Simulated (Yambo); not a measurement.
# BeSe (F-43m) in Yambo: a series of runs

The runs below take BeSe through optical spectrum, optical spectrum by the Bethe-Salpeter equation, with PBEsol.

Everything below comes from runs of Yambo 5.3.0. Logs are shortened: lines on timing, memory, paths and dates and some standing lists are left out, and cuts for length are marked.

**1. The undisturbed crystal**

Symmetry: F-43m, No. 216, cubic system. The conventional cell has a = 5.070 Å, b = 5.070 Å, c = 5.070 Å, α = 90.00°, β = 90.00°, γ = 90.00°. Around Se (site symmetry -43m) lie 4 Be at 2.20 Å. Be (site symmetry -43m) is surrounded by 4 Se at 2.20 Å.

**2. Optical spectrum, PBEsol (cell stretched)**

Input file optics1.in:

```
optics
chi
Chimod= "HARTREE"
% BndsRnXd
 1 | 35 |
%
NGsBlkXd= 3 Ry
% LongDrXd
 1 | 0 | 0 |
%
% QpntsRXd
 1 | 1 |
%
% EnRngeXd
 0 | 20 | eV
%
% DmRngeXd
 0.1 | 0.1 | eV
%
ETStpsXd= 200
```

Input file scf.in:

```
&CONTROL
  calculation = 'scf'
  prefix = 'pwscf'
  outdir = './tmp'
  pseudo_dir = './pseudo'
/
&SYSTEM
  ibrav = 0
  nat = 2
  ntyp = 2
  ecutwfc = 88
  nbnd = 16
  occupations = 'smearing'
  smearing = 'fd'
  degauss = 0.00367493
  force_symmorphic = .true.
/
&ELECTRONS
  conv_thr = 4d-10
  electron_maxstep = 120
  mixing_beta = 0.5
/
ATOMIC_SPECIES
Se    78.9710 Se.upf
Be     9.0122 Be.upf
CELL_PARAMETERS angstrom
   0.0000000000    2.5683590887    2.5683590887
   2.5683590887    0.0000000000    2.5683590887
   2.5683590887    2.5683590887    0.0000000000
ATOMIC_POSITIONS crystal
Se     0.7500000000    0.7500000000    0.7500000000
Be     0.0000000000    0.0000000000    0.0000000000
K_POINTS automatic
10 10 10 0 0 0
```

Input file nscf.in:

```
&CONTROL
  calculation = 'nscf'
  prefix = 'pwscf'
  outdir = './tmp'
  pseudo_dir = './pseudo'
/
&SYSTEM
  ibrav = 0
  nat = 2
  ntyp = 2
  ecutwfc = 88
  nbnd = 160
  occupations = 'fixed'
  force_symmorphic = .true.
/
&ELECTRONS
  conv_thr = 1d-08
  diago_full_acc = .true.
  diago_thr_init = 1d-06
/
ATOMIC_SPECIES
Se    78.9710 Se.upf
Be     9.0122 Be.upf
CELL_PARAMETERS angstrom
   0.0000000000    2.5683590887    2.5683590887
   2.5683590887    0.0000000000    2.5683590887
   2.5683590887    2.5683590887    0.0000000000
ATOMIC_POSITIONS crystal
Se     0.7500000000    0.7500000000    0.7500000000
Be     0.0000000000    0.0000000000    0.0000000000
K_POINTS automatic
4 4 4 0 0 0
```

Potentials or basis: PseudoDojo 0.4.1 SR PBEsol standard.

Command:

```bash
> OMP_NUM_THREADS=1 pw.x -in scf.in > scf.out
> OMP_NUM_THREADS=1 pw.x -in nscf.in > nscf.out
> cd tmp/pwscf.save; p2y; mv SAVE ../..; cd ../..
> OMP_NUM_THREADS=1 yambo
> OMP_NUM_THREADS=1 yambo -F optics1.in -J optics1 -C optics1_out
```

Yambo's report:

```text
[... sections 02.01 to 02.04 as in the set-up run ...]

  [02.05] Energies & Occupations
  ==============================

  [X] === General ===
  [X] Electronic Temperature                        :  0.000000  0.000000 [eV K]
  [X] Bosonic    Temperature                        :  0.000000  0.000000 [eV K]
  [X] Finite Temperature mode                       : no
  [X] El. density                                   :  0.59025E+24 [cm-3]
  [X] Fermi Level                                   :  7.499273 [eV]

  [X] === Gaps and Widths ===
  [X] Conduction Band Min                           :  2.480846 [eV]
  [X] Valence Band Max                              :  0.000000 [eV]
  [X] Filled Bands                                  :  10
  [X] Empty Bands                                   :   11  160
  [X] Direct Gap                                    :  4.255051 [eV]
  [X] Direct Gap localized at k                     :  1
  [X] Indirect Gap                                  :  2.480846 [eV]
  [X] Indirect Gap between kpts                     :   1   7
  [X] Last valence band width                       :  3.349460 [eV]
  [X] 1st conduction band width                     :  3.547875 [eV]

 [03] Transferred momenta grid and indexing
 ==========================================

 IBZ Q-points                                      :   8
 BZ  Q-points                                      :   64

 K/Q-points units:
 rlu = crystal or reduced units; cc = cartesian coordinates; iku = interal k-units

 Q [1]          [rlu]:  0.000000  0.000000  0.000000
 Q [2]          [rlu]: -0.18269E-16 -0.18269E-16  0.25000
 Q [3]          [rlu]:  0.36539E-16  0.36539E-16 -0.50000
 Q [4]          [rlu]: -0.27850E-16  0.25000      0.25000
 Q [5]          [rlu]:  0.10733E-16  0.25000      0.50000
 Q [6]          [rlu]:  0.87833E-17  0.25000     -0.25000
 Q [7]          [rlu]:  0.55699E-16 -0.50000     -0.50000
 Q [8]          [rlu]:  0.250000 -0.500000 -0.250000

 [WARNING] [Xd] User bands 1-35 break level degeneracy

 [04] Dipoles
 ============

  [04.01] Setup: observables and procedures
  =========================================

  [WF-Oscillators/G space/Transverse up loader] Normalization (few states)  min/max  :  0.14305E-16   1.0000

  [WR./optics1//ndb.dipoles]------------------------------------------------------
   Brillouin Zone Q/K grids (IBZ/BZ)                :    8   64    8   64
   RL vectors                                       :   3839 [WF]
   Fragmentation                                    : yes
   Electronic Temperature                           :  0.000000 [K]
   Bosonic    Temperature                           :  0.000000 [K]
   DIP band range                                   :    1   35
   DIP band range limits                            :  10  11
   DIP e/h energy range                             : -1.000000 -1.000000 [eV]
   RL vectors in the sum                            :   3839
   [r,Vnl] included                                 : yes
   Bands ordered                                    : yes
   Direct v evaluation                              : no
   Approach used                                    : G-space v
   Dipoles computed                                 : R V P [G-space]
   Wavefunctions                                    : Perdew, Burke & Ernzerhof SOL(X)+Perdew, Burke & Ernzerhof SOL(C)

  [WARNING] [r,Vnl^pseudo] included in position and velocity dipoles.

  [WARNING] In case H contains other non local terms, these are neglected

 [05] Optics
 ===========

 [X-CG] R(p) Tot o/o(of R):   1191  16000    100
```

Wall time 79 s (1 thread of Arm Neoverse V2, shared host); peak memory 0.28 GiB.

What came out:

| Property | Result |
| --- | --- |
| Band gap on the k mesh, mean-field level | 2.48 eV, indirect (least direct gap 4.26 eV) |
| Electronic dielectric constant along the field | 7.20 |
| Electronic dielectric constant along the field, independent particles | 8.03 |

Dielectric function (along the field direction of the input):
```
energy (eV)  real part  imaginary part
       0.30       7.22            0.10
       0.90       7.34            0.10
       1.61       7.68            0.12
       2.31       8.31            0.17
       3.02       9.44            0.26
       3.62      11.34            0.50
       4.32      11.81            5.34
       5.03      26.85           25.05
       5.73       9.40            6.79
       6.33     -12.56           14.65
       7.04      -4.28           15.12
       7.74      -7.71            1.96
       8.44      -4.38            1.34
       9.05      -1.80            1.58
       9.75      -0.07            1.20
      10.45       1.20            2.18
      11.16      -1.30            3.89
      11.76       0.08            3.97
      12.46      -2.87            1.40
      13.17      -2.69            0.85
      13.87      -1.44            0.24
      14.47      -0.57            0.37
      15.18      -0.47            0.34
      15.88      -0.78            0.31
      16.58       0.29            0.77
      17.19      -0.24            0.21
      17.89      -0.19            0.35
      18.59       0.00            0.13
      19.30       0.39            0.20
      20.00       0.20            0.80
```

Caveat: the k mesh is coarse (spacing up to 0.53 Å⁻¹), so the values aren't converged; spectra need much finer meshes, so this one isn't converged; these spectra lack excitons.

**3. Optical spectrum by the Bethe-Salpeter equation, PBEsol (cell stretched)**

Input file bse2.in:

```
optics
bse
bss
rim_cut
em1s
RandQpts= 1000000
RandGvec= 50 RL
Chimod= "HARTREE"
% BndsRnXs
 1 | 35 |
%
NGsBlkXs= 5 Ry
% LongDrXs
 1 | 0 | 0 |
%
BSKmod= "SEX"
BSEmod= "retarded"
BSSmod= "d"
% BSEQptR
 1 | 1 |
%
% BSEBands
 9 | 12 |
%
BSENGexx= 20 Ry
BSENGBlk= 5 Ry
% BEnRange
 0 | 20 | eV
%
% BDmRange
 0.1 | 0.1 | eV
%
BEnSteps= 200
% BLongDir
 1 | 0 | 0 |
%
BSEprop= "abs"
WRbsWF
% KfnQP_E
 1.78 | 1.0 | 1.0 |
%
```

scf.in is that of step 2.

nscf.in is that of step 2.

Potentials or basis: PseudoDojo 0.4.1 SR PBEsol standard.

Command:

```bash
> OMP_NUM_THREADS=1 pw.x -in scf.in > scf.out
> OMP_NUM_THREADS=1 pw.x -in nscf.in > nscf.out
> cd tmp/pwscf.save; p2y; mv SAVE ../..; cd ../..
> OMP_NUM_THREADS=1 yambo
> mkdir -p bse2; ln -s $PWD/g0w00/ndb.RIM bse2/
> OMP_NUM_THREADS=1 yambo -F bse2.in -J bse2 -C bse2_out
> OMP_NUM_THREADS=1 ypp -J bse2 -C bse2_out -e s -b 1
```

Yambo's report:

```text
[... sections 02.01 to 02.04 as in the set-up run ...]

  [02.05] Energies & Occupations
  ==============================

  [X] === General ===
  [X] Electronic Temperature                        :  0.000000  0.000000 [eV K]
  [X] Bosonic    Temperature                        :  0.000000  0.000000 [eV K]
  [X] Finite Temperature mode                       : no
  [X] El. density                                   :  0.59025E+24 [cm-3]
  [X] Fermi Level                                   :  7.499273 [eV]

  [X] === Gaps and Widths ===
  [X] Conduction Band Min                           :  2.480846 [eV]
  [X] Valence Band Max                              :  0.000000 [eV]
  [X] Filled Bands                                  :  10
  [X] Empty Bands                                   :   11  160
  [X] Direct Gap                                    :  4.255051 [eV]
  [X] Direct Gap localized at k                     :  1
[... 281 lines left out ...]
    [K] Bands                                        :   9  12
    [K] Exchange                                     : yes [res]
    [K] Correlation                                  : yes [res]
    [K] Kernel`s coupling                            : no
    [K] Exchange                                     : no [cpl]
    [K] Correlation                                  : no [cpl]
    [K] W interaction is bare                        : no
    [K] ALDA kernel in R-space                       : no
    [K] RL vectors                                   :   339 [exchange]
    [K] RL vectors                                   :   59 [correlation]
    [K] E/h energy range                             : -1.000000 -1.000000 [eV]
    [K] Coupling range                               :  100.0000  100.0000 [o/o]
    [W] Interaction is diagonal                      : no
    [W] Matrix size                                  :   59
    [W] Bands                                        :    1   35
    [W] e/h energy range                             : -1.000000 -1.000000 [eV]
    [W] Poles                                        :  100.0000 [o/o]
    [W] RL vectors in the sum                        :   3839
    [W] [r,Vnl] included                             : yes
    [W] Field direction                              :  0.100000E-4   0.00000      0.00000
    [W] Coulomb Cutoff                               : none
    [W] Hxc Kernel                                   : HARTREE
    [RIM] RL components                              :   51 [col]
    [RIM] Random points                              :  1000000 [col]
    [SOC] Perturbative SOC                           : no
    [K] Kernel long-range exchange                   : BAR
    [BSS] Eigenstates included                       : yes
    [BSS] Field direction                            :  0.100000E-4   0.00000      0.00000
    [BSS] Eigenstates computed                       :  256
    [BSS] Number of BSE matrices                     :  1
```

Run time: 98 s. Hardware: 1 thread of Arm Neoverse V2, shared host; peak memory 0.28 GiB.

What came out:

| Quantity | Value |
| --- | --- |
| Band gap on the k mesh, mean-field level | 2.48 eV, indirect (least direct gap 4.26 eV) |
| Exciton binding energy | 0.41 eV |
| Lowest exciton energy | 5.63 eV |
| Lowest bright exciton energy | 5.63 eV |

Dielectric function (along the field direction of the input):
| energy (eV) | real part | imaginary part |
| --- | --- | --- |
| 0.30 | 6.02 | 0.01 |
| 1.31 | 6.21 | 0.03 |
| 2.31 | 6.72 | 0.07 |
| 3.32 | 7.75 | 0.15 |
| 4.42 | 10.44 | 0.41 |
| 5.43 | 22.13 | 4.94 |
| 6.43 | -22.45 | 28.13 |
| 7.54 | -14.55 | 9.16 |
| 8.54 | -8.33 | 3.49 |
| 9.55 | -2.81 | 1.29 |
| 10.65 | -2.38 | 0.46 |
| 11.66 | -2.79 | 1.80 |
| 12.66 | -1.47 | 0.09 |
| 13.77 | -0.81 | 0.04 |
| 14.77 | -0.46 | 0.03 |
| 15.78 | -0.22 | 0.02 |
| 16.88 | -0.02 | 0.02 |
| 17.89 | 0.11 | 0.01 |
| 18.89 | 0.22 | 0.01 |
| 20.00 | 0.32 | 0.01 |

Lowest exciton energies (eV): 5.63, 5.63, 6.25, 6.27, 6.29, 6.32, 6.33, 6.37

Excitons:
| energy (eV) | strength (relative to the strongest) |
| --- | --- |
| 5.628 | 0.32 |
| 5.630 | 0.24 |
| 6.250 | 0.11 |
| 6.271 | 1 |
| 6.292 | 0.22 |
| 6.320 | 0.57 |
| 6.330 | 0.14 |
| 6.374 | 4.4e-05 |
| 6.406 | 0.003 |
| 6.415 | 5.8e-05 |
| 6.470 | 2.6e-06 |
| 6.475 | 0.00011 |

Caveat: the k mesh is coarse (spacing up to 0.53 Å⁻¹), so the values aren't converged; the scissor is the correction of the direct gap in an earlier G0W0 run on the same states; exciton energies and binding change strongly with the k mesh and aren't converged on this one; spectra need much finer meshes, so this one isn't converged. A k mesh can miss the band edges.
